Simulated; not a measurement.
# Cu3Pt (Pm-3m): notebook

Aim: see how the results for Cu3Pt move with the level of theory and the settings. Levels: PBEsol, LDA. Tasks: phonons, elastic constants, single point, equation of state.

Program: an electronic-structure code. These are calculated values, not measurements. Logs are shortened: lines on timing, memory, paths and dates and some standing lists are left out, and cuts for length are marked.

## Step 1: Starting point

Symmetry: Pm-3m, No. 221, cubic system. Conventional cell: a = 3.710 Å, b = 3.710 Å, c = 3.710 Å, α = 90.00°, β = 90.00°, γ = 90.00°. Pt (site symmetry m-3m) is surrounded by 12 Cu at 2.62 Å. Cu (site symmetry 4/mmm) has 4 Pt at 2.62 Å and 8 Cu at 2.62 Å as nearest neighbours.

## Step 2: Phonons, PBEsol

File input.yaml:

```yaml
crystal:
  lattice:
    - [3.71, 0.0, 0.0]
    - [0.0, 3.71, 0.0]
    - [0.0, 0.0, 3.71]
  atoms:
    - { symbol: Pt, position: [0.0, 0.0, 0.0] }
    - { symbol: Cu, position: [0.5, 0.5, 0.0] }
    - { symbol: Cu, position: [0.5, 0.0, 0.5] }
    - { symbol: Cu, position: [0.0, 0.5, 0.5] }
hamiltonian:
  xc: pbesol
  pseudopotentials: { kind: paw }
kpoints:
  mp_grid: { grid: [6, 6, 6] }
scf:
  occupations: { method: fermi_dirac, width: 0.05 }
phonons:
  method: dfpt
```

Potentials or basis: built-in PAW.

Command:

```bash
> dft run input.yaml --threads 2 --pin off --max-ram 5632MiB --backend cpu --events-out ev --progress --plain --runs-dir out
```

Log:

```text
Warning: RAYON_NUM_THREADS=2 ignored (pool sized by the plan → 2); use --threads N
zone centre: on kpoints.mp_grid the ground state, and the responses unless they are solved on pairs of k-points, stand on 64 of the mesh's 216 k-points, reduced under 8 symmetry operations, with k and −k counted as one. Each operation leaves every solved displacement unchanged or reverses it
Engine: dft, aarch64-unknown-linux-gnu
Pseudopotentials: kind: paw
Pseudopotential: Pt, paw, valence charge 18, recommended cutoff 420 eV (normal), Pt.paw
Pseudopotential: Cu, paw, valence charge 19, recommended cutoff 420 eV (normal), Cu.paw
Functional definition: PBEsol
  exchange = pbesol_x
  correlation = pbesol_c
Crystal: 4 atoms, lattice volume = 51.065 Å³
Basis set: ecut = 420 eV, 1021 PW (Γ), exchange–correlation on 50×50×50 points (8 copies of the dense FFT grid, shifted against one another)
Bands: 45, of which v1, the nominal top of the filled ones, is band 38 counted from 1 (37 counted from 0)
Symmetry: 48 space group operations
k-points: 64 of 216 (irreducible under 8 space group operations)
Non-local potential: Pt, projectors of the file, l = 0: 3, l = 1: 2, l = 2: 2, l = 3: 1
Non-local potential: Cu, projectors of the file, l = 0: 3, l = 1: 2, l = 2: 3, l = 3: 1
PAW form: soft (Blöchl's): semilocal exchange-correlation on the pseudo side does not see the compensation charge
PAW frozen core: Pt, regenerated for the run's functional, and the local potential with it (the file was generated under x = pbe(κ = 0.804, μ = 0.2195149727645171), c = pbe(β = 0.06672455060314922))
PAW frozen core: Cu, regenerated for the run's functional, and the local potential with it (the file was generated under x = pbe(κ = 0.804, μ = 0.2195149727645171), c = pbe(β = 0.06672455060314922))
PAW one-centre angular grid: Pt, 590 points (default); XC on 64 Gauss nodes
PAW one-centre angular grid: Cu, 590 points (default); XC on 64 Gauss nodes
Initial density: superposition of atomic densities (neutral atoms: chi_scale 0, normalization atom), corrected by the library's trained network
Initial wavefunctions: pseudopotential atomic-orbital guess
Functional: x = pbesol(κ = 0.804, μ = 0.12345679012345678), c = pbesol(β = 0.046)
SCF iter   1: F=—  HF=-32150.666404 eV  |F-HF|=—  |Δ(HF+E_count)|=         —  Δρ=2.05e-2  dr2=1.18e-1  ethr=1.77e-3  ⟨swp⟩=6.3  Hψ=9724  notcnv=0  defer=4
preconditioner: auto → Kerker (q_TF=auto, 2.909 Å⁻¹)  [metal: Δε(μ)=0.025 eV  Ē_g=9.624 eV  σ=0.050 eV  W_gap=0.12  n_scr=18 (ndim 8)  ℏωp=34.1 eV  f_vac=0.000  D(μ)=1.74/eV (n_scr^D=18)]
SCF iter   2: F=—  HF=-32150.643859 eV  |F-HF|=—  |Δ(HF+E_count)|=   2.25e-2  Δρ=3.12e-3  dr2=4.21e-3  ethr=1.58e-4  ⟨swp⟩=2.0  Hψ=4811  notcnv=0  defer=132
SCF iter   3: F=—  HF=-32150.642371 eV  |F-HF|=—  |Δ(HF+E_count)|=   1.49e-3  Δρ=2.55e-3  dr2=2.50e-3  ethr=5.61e-6  ⟨swp⟩=2.8  Hψ=4691  notcnv=0  defer=132
SCF iter   4: F=—  HF=-32150.641548 eV  |F-HF|=—  |Δ(HF+E_count)|=   8.23e-4  Δρ=3.28e-4  dr2=3.63e-5  ethr=3.33e-6  ⟨swp⟩=2.0  Hψ=3428  notcnv=0  defer=132
SCF iter   5: F=—  HF=-32150.641624 eV  |F-HF|=—  |Δ(HF+E_count)|=   7.61e-5  Δρ=1.31e-4  dr2=6.08e-6  ethr=4.84e-8  ⟨swp⟩=2.0  Hψ=5160  notcnv=0  defer=132
SCF iter   6: F=—  HF=-32150.641609 eV  |F-HF|=—  |Δ(HF+E_count)|=   1.48e-5  Δρ=3.07e-5  dr2=4.42e-7  ethr=8.11e-9  ⟨swp⟩=1.0  Hψ=2811  notcnv=0  defer=132
SCF iter   7: F=—  HF=-32150.641609 eV  |F-HF|=—  |Δ(HF+E_count)|=   7.26e-8  Δρ=7.63e-6  dr2=2.37e-8  ethr=5.90e-10  ⟨swp⟩=2.8  Hψ=4993  notcnv=0  defer=132
SCF iter   8: F=—  HF=-32150.641609 eV  |F-HF|=—  |Δ(HF+E_count)|=   2.90e-9  Δρ=9.97e-7  dr2=3.16e-10  ethr=3.15e-11  ⟨swp⟩=1.0  Hψ=2748  notcnv=0  defer=132
SCF iter   9: F=—  HF=-32150.641609 eV  |F-HF|=—  |Δ(HF+E_count)|=  5.46e-11  Δρ=2.87e-7  dr2=4.66e-11  ethr=1.00e-12  ⟨swp⟩=1.0  Hψ=2749  notcnv=0  defer=132
SCF iter  10: F=-32150.641609 eV  HF=-32150.641609 eV  |F-HF|=7.28e-12  |Δ(HF+E_count)|=  7.28e-12  Δρ=8.70e-8  dr2=3.35e-12  ethr=1.00e-12  ⟨swp⟩=8.7  Hψ=14345  notcnv=0
SCF 1 converged in 10 iterations: F = -32150.641609 eV  dr2 = 3.35e-12
DFPT response loops at Γ: preconditioner auto → Kerker (q_TF=auto, 2.909 Å⁻¹) (partly filled bands, converged f_vac=0.000); β = 1.00, the filter's whole step (`scf.mixing.beta` (0.50) is not read by the response loops under this deck's `scf.mixing.preconditioner`; to damp them name `kerker` or `kerker_dos`, under which they read `scf.mixing.beta`, and type it under 1.00, their step now; both keys bind the ground state too); Broyden in place of MSR1
SCF converged after 10 iterations
Free energy (F): -32150.641609 eV
Harris-Foulkes:  -32150.641609 eV  (|F-HF|=7.28e-12)
Internal energy: -32150.627869 eV  (E = F + TS)
E sigma→0 (E₀):  -32150.634739 eV
Entropy (-TS):   -0.013740 eV (-3.435 meV/atom)
Fermi energy:    17.887028 eV
--- Per-component energies (eV) ---
  E_band       = -1199.828680
  E_kinetic    = 1537.965606
  E_local      = -13833.126003  (includes V_loc(G=0)·N_el)
  E_nonlocal   = 1380.815777
  E_hartree    = 6003.296331
  E_xc         = -527.029409
  E_vxc        = -648.052552  (∫ρ·V_xc dr)
  E_paw        = -14197.887657  (= ΣΔE_a)
  E_vpaw       = -1644.025213  (= ΣTr[D̂ρ^β])
  E_aug_tail   = 0.000930  (compensation charges beyond the density's cutoff)
  E_ewald      = -12515.569032
  E_core_change = 0.905588  (= ΣΔE_core)
  E_smearing   = -0.013740  (= −TS)
  E_closure    = 0.000000  (closes the sum)
  Σ components = -32150.641609   (vs F -32150.641609, Δ=0.00e0)
--- Band table (eV; the first three rows and the last of 64) ---
  k-point 0: bands = ["-93.8728", "-93.8633", "-93.8633", "-79.9968", "-51.4234", "-51.4234", "-51.4234", "-51.3885", "-51.3885", "-51.3885", "-51.3691", "-51.3691", "-51.3691", "-34.1843", "-34.1843", "-34.1843", "8.6934", "12.5286", "12.5286", "13.3947", "13.3947", "13.3947", "13.6227", "15.2989", "15.2989", "15.2989", "16.2005", "16.2005", "16.6590", "16.7909", "16.7909", "16.7909", "17.3120", "17.3120", "17.8572", "17.8572", "17.8572", "19.7791", "19.7791", "19.7791", "25.0719", "26.7696", "26.7696", "29.5305", "29.5305"]
  k-point 1: bands = ["-93.8722", "-93.8638", "-93.8632", "-79.9968", "-51.4214", "-51.4214", "-51.4198", "-51.3890", "-51.3890", "-51.3886", "-51.3728", "-51.3706", "-51.3706", "-34.1864", "-34.1844", "-34.1844", "9.0385", "12.6657", "12.6887", "13.4924", "13.5140", "13.5140", "13.7139", "15.1882", "15.3857", "15.3857", "16.1069", "16.2306", "16.4199", "16.4199", "16.5689", "16.7911", "17.0780", "17.1999", "17.2503", "17.2503", "17.8451", "18.4076", "20.8542", "20.8542", "25.6109", "26.4420", "28.2673", "29.2413", "29.2413"]
  k-point 2: bands = ["-93.8707", "-93.8652", "-93.8632", "-79.9968", "-51.4166", "-51.4166", "-51.4100", "-51.3908", "-51.3908", "-51.3888", "-51.3829", "-51.3736", "-51.3736", "-34.1906", "-34.1844", "-34.1844", "10.0095", "12.6319", "13.0650", "13.7423", "13.8624", "13.8624", "14.0329", "14.9109", "15.5300", "15.5300", "15.6432", "15.6432", "15.8684", "16.1881", "16.2414", "16.3561", "16.6172", "16.6172", "16.7915", "16.9412", "16.9936", "17.8225", "22.7682", "22.7682", "25.8442", "25.9885", "27.3911", "27.3911", "28.1972"]
  k-point 63: bands = ["-93.8664", "-93.8664", "-93.8664", "-79.9966", "-51.4421", "-51.4157", "-51.4157", "-51.4157", "-51.3741", "-51.3741", "-51.3696", "-51.3696", "-51.3696", "-34.1901", "-34.1901", "-34.1901", "12.4105", "12.4105", "12.4105", "13.1324", "14.9863", "14.9863", "15.2602", "15.2602", "15.2602", "15.3502", "15.3502", "15.3502", "16.6662", "16.6662", "16.6662", "17.0904", "17.2098", "17.2098", "17.2098", "17.4550", "17.4550", "17.5226", "17.5226", "17.5226", "21.6986", "23.3626", "23.3626", "23.3626", "36.7848"]
--- Phonons (Γ-DFPT): 3 representative perturbations + reference, on 64 of 216 k-points (Σ response iterations 12) ---
  k mesh reduced under 8 symmetry operations, with k and −k counted as one. Each operation leaves every solved displacement unchanged or reverses it
  ASR residual: 1.455e-4 → 0.000e0 eV/Å²; symmetrization residual: 2.590e-5 eV/Å²
  ASR residual per site (eV/Å²): 1.46e-4 1.02e-4 1.02e-4 1.02e-4
  Γ frequencies (cm⁻¹): 0.00 0.00 0.00 134.01 134.01 134.01 171.94 171.94 171.94 219.83 219.83 219.83
  non-analytic LO–TO correction: not included (Born effective charges unavailable; polar crystals: no LO–TO splitting at Γ)
```

It took 37 s on 2 threads of Arm Neoverse V2, shared host; peak memory 0.75 GiB.

What came out:

```
Free energy                   : -32150.6416 eV
Band gap on the k mesh        : none (metal or under the smearing width)
Highest phonon frequency at Γ : 220 cm⁻¹
```

Phonon frequencies in cm⁻¹ (negative: imaginary):
```
              q point                                frequencies
(0.000, 0.000, 0.000)  0 0 0 134 134 134 172 172 172 220 220 220
```

Caveat: the PAW data sets come from PBE, with cores solved anew for the run's functional, which leaves a small shift of forces and pressure. Spin-orbit coupling is left out, which matters for the levels of Pt.

## Step 3: Elastic constants, PBEsol

Edit input.yaml of step 2 so:

```diff
@@ -17,3 +17,7 @@
   occupations: { method: fermi_dirac, width: 0.05 }
-phonons:
-  method: dfpt
+output:
+  forces: true
+  stress: true
+elastic:
+  mode: clamped_ion
+  stencil: two_point
```

Potentials or basis: built-in PAW.

Command:

```bash
> dft run input.yaml --threads 2 --pin off --max-ram 5632MiB --backend cpu --events-out ev --progress --plain --runs-dir out
```

Wall time 16 s (2 threads of Arm Neoverse V2, shared host); peak memory 0.41 GiB.

The run converged. Its results:

| Property | Result |
| --- | --- |
| Free energy | -32150.6416 eV |
| Pressure | -6.6 GPa |
| Band gap on the k mesh | none (metal or under the smearing width) |
| Clamped-ion elastic constants C11, C12, C44 | 209, 143, 79 GPa |
| Voigt bulk modulus | 165 GPa |

Levels at points of the mesh, in eV from the Fermi level:
```tsv
k point	band 36	band 37	band 38	band 39	band 40	band 41
(0.00, 0.00, 0.00)	-0.03	-0.03	1.89	1.89	1.89	7.18
(0.00, 0.00, -0.50)	-1.10	-0.99	-0.08	6.70	6.70	7.59
(0.00, -0.50, -0.50)	-1.41	0.02	0.02	0.88	1.82	9.14
(-0.50, -0.50, -0.50)	-0.43	-0.43	-0.36	-0.36	-0.36	3.81
```

Elastic tensor in Voigt notation (GPa, ions clamped, in the Cartesian axes of the cell as first typed):
```
209 143 143   0   0   0
143 209 143   0   0   0
143 143 209   0   0   0
  0   0   0  79   0   0
  0   0   0   0  79   0
  0   0   0   0   0  79
```

Caveat: the cell is more than 3 GPa from zero pressure, which shifts response properties; elastic constants of metals need much finer meshes, so these are rough; the PAW data sets come from PBE, with cores solved anew for the run's functional, which leaves a small shift of forces and pressure. The run has no spin-orbit coupling, so splittings on Pt are missing.

## Step 4: Single point, LDA, 12.00 Å³/atom (volume scaled by 0.94)

File input.yaml:

```yaml
crystal:
  lattice:
    - [3.6342644633, 0.0, 0.0]
    - [0.0, 3.6342644633, 0.0]
    - [0.0, 0.0, 3.6342644633]
  atoms:
    - { symbol: Pt, position: [0.0, 0.0, 0.0] }
    - { symbol: Cu, position: [0.5, 0.5, 0.0] }
    - { symbol: Cu, position: [0.5, 0.0, 0.5] }
    - { symbol: Cu, position: [0.0, 0.5, 0.5] }
hamiltonian:
  xc: lda
  pseudopotentials: { kind: paw }
kpoints:
  mp_grid: { grid: [7, 7, 7] }
scf:
  occupations: { method: fermi_dirac, width: 0.05 }
output:
  forces: true
  stress: true
  eigenvalues: true
```

Command:

```bash
> dft run input.yaml --threads 2 --pin off --max-ram 5632MiB --backend cpu --events-out ev --progress --plain --runs-dir out
```

Wall time 1.3 s (2 threads of Arm Neoverse V2, shared host); peak memory 0.33 GiB.

Results (log left out):

```yaml
Free_energy: -31912.6525 eV
Pressure: -0.6 GPa
Band_gap_on_the_k_mesh: none (metal or under the smearing width)
```

Caveat: the PAW data sets come from PBE, with cores solved anew for the run's functional, which leaves a small shift of forces and pressure.

## Step 5: Single point, LDA, 12.26 Å³/atom (volume scaled by 0.96)

Edit input.yaml of step 4 so:

```diff
@@ -2,5 +2,5 @@
   lattice:
-    - [3.6342644633, 0.0, 0.0]
-    - [0.0, 3.6342644633, 0.0]
-    - [0.0, 0.0, 3.6342644633]
+    - [3.6598587183, 0.0, 0.0]
+    - [0.0, 3.6598587183, 0.0]
+    - [0.0, 0.0, 3.6598587183]
   atoms:
@@ -21 +21,5 @@
   eigenvalues: true
+  write_density: true
+  write_potential: true
+  elf: true
+  volumetric_format: npy
```

Command:

```bash
> dft run input.yaml --threads 2 --pin off --max-ram 5632MiB --backend cpu --events-out ev --progress --plain --runs-dir out
```

It took 1.9 s on 2 threads of Arm Neoverse V2, shared host; peak memory 0.33 GiB.

Results (log left out):

```
Free energy            : -31912.6346 eV
Pressure               : -4.9 GPa
Band gap on the k mesh : none (metal or under the smearing width)
```

Caveat: the PAW data sets come from PBE, with cores solved anew for the run's functional, which leaves a small shift of forces and pressure.

## Step 6: Single point, LDA, 12.51 Å³/atom (volume scaled by 0.98)

Edit input.yaml of step 5 so:

```diff
@@ -2,5 +2,5 @@
   lattice:
-    - [3.6598587183, 0.0, 0.0]
-    - [0.0, 3.6598587183, 0.0]
-    - [0.0, 0.0, 3.6598587183]
+    - [3.6850999209, 0.0, 0.0]
+    - [0.0, 3.6850999209, 0.0]
+    - [0.0, 0.0, 3.6850999209]
   atoms:
```

Potentials or basis: built-in PAW.

Command:

```bash
> dft run input.yaml --threads 2 --pin off --max-ram 5632MiB --backend cpu --events-out ev --progress --plain --runs-dir out
```

Run time: 1.8 s. Hardware: 2 threads of Arm Neoverse V2, shared host; peak memory 0.34 GiB.

Results (log left out):

```yaml
Free_energy: -31912.5909 eV
Pressure: -8.7 GPa
Band_gap_on_the_k_mesh: none (metal or under the smearing width)
```

Caveat: the PAW data sets come from PBE, with cores solved anew for the run's functional, which leaves a small shift of forces and pressure.

## Step 7: Single point, LDA, 12.77 Å³/atom

Edit input.yaml of step 6 so:

```diff
@@ -2,5 +2,5 @@
   lattice:
-    - [3.6850999209, 0.0, 0.0]
-    - [0.0, 3.6850999209, 0.0]
-    - [0.0, 0.0, 3.6850999209]
+    - [3.71, 0.0, 0.0]
+    - [0.0, 3.71, 0.0]
+    - [0.0, 0.0, 3.71]
   atoms:
@@ -21,5 +21 @@
   eigenvalues: true
-  write_density: true
-  write_potential: true
-  elf: true
-  volumetric_format: npy
```

Command:

```bash
> dft run input.yaml --threads 2 --pin off --max-ram 5632MiB --backend cpu --events-out ev --progress --plain --runs-dir out
```

Run time: 1.4 s. Hardware: 2 threads of Arm Neoverse V2, shared host; peak memory 0.33 GiB.

Results (log left out):

| Item | Value |
| --- | --- |
| Free energy | -31912.5249 eV |
| Pressure | -12.0 GPa |
| Band gap on the k mesh | none (metal or under the smearing width) |

Caveat: the PAW data sets come from PBE, with cores solved anew for the run's functional, which leaves a small shift of forces and pressure.

## Step 8: Single point, LDA, 13.02 Å³/atom (volume scaled by 1.02)

Edit input.yaml of step 7 so:

```diff
@@ -2,5 +2,5 @@
   lattice:
-    - [3.71, 0.0, 0.0]
-    - [0.0, 3.71, 0.0]
-    - [0.0, 0.0, 3.71]
+    - [3.7345702525, 0.0, 0.0]
+    - [0.0, 3.7345702525, 0.0]
+    - [0.0, 0.0, 3.7345702525]
   atoms:
```

Command:

```bash
> dft run input.yaml --threads 2 --pin off --max-ram 5632MiB --backend cpu --events-out ev --progress --plain --runs-dir out
```

It took 1.5 s on 2 threads of Arm Neoverse V2, shared host; peak memory 0.33 GiB.

Results (log left out):

```
Free energy            : -31912.4390 eV
Pressure               : -14.9 GPa
Band gap on the k mesh : none (metal or under the smearing width)
```

Caveat: the PAW data sets come from PBE, with cores solved anew for the run's functional, which leaves a small shift of forces and pressure.

## Step 9: Single point, LDA, 13.28 Å³/atom (volume scaled by 1.04)

Edit input.yaml of step 8 so:

```diff
@@ -2,5 +2,5 @@
   lattice:
-    - [3.7345702525, 0.0, 0.0]
-    - [0.0, 3.7345702525, 0.0]
-    - [0.0, 0.0, 3.7345702525]
+    - [3.7588213882, 0.0, 0.0]
+    - [0.0, 3.7588213882, 0.0]
+    - [0.0, 0.0, 3.7588213882]
   atoms:
@@ -21 +21,5 @@
   eigenvalues: true
+  write_density: true
+  write_potential: true
+  elf: true
+  volumetric_format: npy
```

Potentials or basis: built-in PAW.

Command:

```bash
> dft run input.yaml --threads 2 --pin off --max-ram 5632MiB --backend cpu --events-out ev --progress --plain --runs-dir out
```

It took 2 s on 2 threads of Arm Neoverse V2, shared host; peak memory 0.34 GiB.

Results (log left out):

| Quantity | Value |
| --- | --- |
| Free energy | -31912.3359 eV |
| Pressure | -17.4 GPa |
| Band gap on the k mesh | none (metal or under the smearing width) |

Caveat: the PAW data sets come from PBE, with cores solved anew for the run's functional, which leaves a small shift of forces and pressure.

## Step 10: Single point, LDA, 13.53 Å³/atom (volume scaled by 1.06)

Edit input.yaml of step 9 so:

```diff
@@ -2,5 +2,5 @@
   lattice:
-    - [3.7588213882, 0.0, 0.0]
-    - [0.0, 3.7588213882, 0.0]
-    - [0.0, 0.0, 3.7588213882]
+    - [3.7827635712, 0.0, 0.0]
+    - [0.0, 3.7827635712, 0.0]
+    - [0.0, 0.0, 3.7827635712]
   atoms:
@@ -21,5 +21 @@
   eigenvalues: true
-  write_density: true
-  write_potential: true
-  elf: true
-  volumetric_format: npy
```

Command:

```bash
> dft run input.yaml --threads 2 --pin off --max-ram 5632MiB --backend cpu --events-out ev --progress --plain --runs-dir out
```

It took 1.4 s on 2 threads of Arm Neoverse V2, shared host; peak memory 0.34 GiB.

It converged, with:

| Quantity | Value |
| --- | --- |
| Free energy | -31912.2177 eV |
| Pressure | -19.6 GPa |
| Band gap on the k mesh | none (metal or under the smearing width) |

Caveat: the PAW data sets come from PBE, with cores solved anew for the run's functional, which leaves a small shift of forces and pressure.

## Step 11: Equation of state, LDA

No new run: the results of the series are fitted here.

Results:

| Quantity | Value |
| --- | --- |
| Equilibrium volume | 11.97 Å³/atom (rough: see the caveat) |
| Bulk modulus | 219 GPa (rough) |

Energy against volume, from the lowest point:
| volume (Å³/atom) | energy (meV/atom) |
| --- | --- |
| 12.000 | 0.00 |
| 12.256 | 4.49 |
| 12.511 | 15.40 |
| 12.766 | 31.92 |
| 13.022 | 53.39 |
| 13.277 | 79.16 |
| 13.532 | 108.70 |

Caveat: the minimum lies near or beyond the end of the volumes run. The run has no spin-orbit coupling, so splittings on Pt are missing.

## Step 12: Summary

| task | level | k mesh | atoms under strain | gap on the mesh (eV) |
| --- | --- | --- | --- | --- |
| phonons | PBEsol | 6 × 6 × 6 | - | none |
| elastic constants | PBEsol | 6 × 6 × 6 | clamped | none |
| equation of state | LDA | 7 × 7 × 7 | - | - |

Alike in all rows: potentials or basis built-in PAW; no spin polarisation; cell as given; cutoff (eV) 420; smearing fermi-dirac 0.05 eV.

Caveats: the PAW data sets come from PBE, with cores solved anew for the run's functional, which leaves a small shift of forces and pressure (some runs); the cell is more than 3 GPa from zero pressure, which shifts response properties (some runs); elastic constants of metals need much finer meshes, so these are rough (some runs); the minimum lies near or beyond the end of the volumes run (some runs).

Absolute energies hang on the potentials; compare differences alone.
